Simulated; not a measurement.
Crystal: CoGe.

```
Ge Co
1.0
     4.57947    0.00000    0.00000
     0.00000    4.57947    0.00000
     0.00000    0.00000    4.57947
Ge Co
4 4
Cartesian
  0.7336 1.5561 3.0233
  1.5561 3.0233 0.7336
  3.0233 0.7336 1.5561
  3.8459 3.8459 3.8459
  3.9529 2.9163 1.6631
  2.9163 1.6631 3.9529
  1.6631 3.9529 2.9163
  0.6266 0.6266 0.6266
```

The cell is a database's computed one.

Base run:

| Quantity | Value |
| --- | --- |
| Program | unnamed code |
| Functional | PBEsol |
| Potentials or basis | built-in PAW |
| Cutoff | 420 eV (not typed: the program's choice for these potentials) |
| k mesh | 5 × 5 × 5 |
| Occupations | fermi-dirac, width 0.05 eV |
| Spin | collinear spin, ferromagnetic start |
| Starting moments | [0.0, 0.0, 0.0, 0.0, 1.5, 1.5, 1.5, 1.5] μB |
| Fixed moment | 6 μB |

Its results: pressure 11.7 GPa; site moments Ge +0.06; Co +1.38 μB; largest force 0.311 eV/Å.

**Question.** The run is repeated on the same cell with these changes: fixed moment from 6 μB to 8 μB; moments at the start from [0.0, 0.0, 0.0, 0.0, 1.5, 1.5, 1.5, 1.5] to [0.0, 0.0, 0.0, 0.0, 2.0, 2.0, 2.0, 2.0]. What comes out?

**Answer.** Pressure 19.3 GPa; site moments Ge +0.13; Co +1.74 μB; largest force 0.555 eV/Å.

Caveats: the total moment is fixed, so each spin has its own Fermi level; the PAW data sets come from PBE, with cores solved anew for the run's functional, which leaves a small shift of forces and pressure; the thresholds are loose for stress.

Time and hardware: of two timed runs behind this (PBEsol single point; inputs of 8 atoms), the shorter took 4.9 s of wall time and the longer 5.2 s, on 4 threads of Arm Neoverse V2. Launch command: `dft run input.yaml --threads 4 --pin off --max-ram 11264MiB --backend cpu --events-out ev --progress --plain --runs-dir out`. The hosts were shared, and the program was a development build.
